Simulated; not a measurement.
What MnAs must beat in the Mn–As system

Computed with DFT PBE, scalar-relativistic, plane waves, PAW. Settings: cutoff 420 eV, Γ-centred meshes spaced at most about 0.3 Å⁻¹, and about 0.25 Å⁻¹ or finer for metals (2π included), Gaussian smearing. Spin is collinear.

Formation energies are uncorrected and refer to the elements' standard structures at the same level.

Temperature and zero-point effects are left out. The reference form of As is held partly by dispersion forces, which this level lacks. The magnetic state reached may not be the lowest.

The table holds the lowest structure computed at each composition within 0.1 eV/atom of the hull, and the phase in question; other known phases may be missing.

```csv
phase,form,source,x(As),ΔE_f (eV/atom)
Mn,element,-,0.0000,0.000
Mn3As,Cmcm,Materials Project,0.2500,-0.109
Mn2As,"Cu2Sb type, P4/nmm",COD,0.3333,-0.170
MnAs,"MnP type, Pnma","Materials Project, matches COD",0.5000,?
As,element,-,1.0000,-0.001
```

The lowest database cell of As (-0.001) lies slightly below the reference, hence the non-zero entry.

Problem. Below what formation energy would MnAs be stable against the other rows?

Solution. The lowest mixture at x = 0.5000 joins Mn2As (x = 0.3333) and As (x = 1.0000). The lever rule gives a share t = (0.5000 − 0.3333)/(1.0000 − 0.3333) = 0.250 of the atoms in As, so the tie line stands at -0.170 + 0.250 × (-0.001 − (-0.170)) = -0.128 eV/atom.

Problem. Does it get there?

Solution. The cell (MnP type, Pnma; a = 5.543 Å, b = 3.425 Å, c = 6.011 Å) has -0.249 eV/atom, 121 meV/atom below the line. So it is stable against the phases computed.
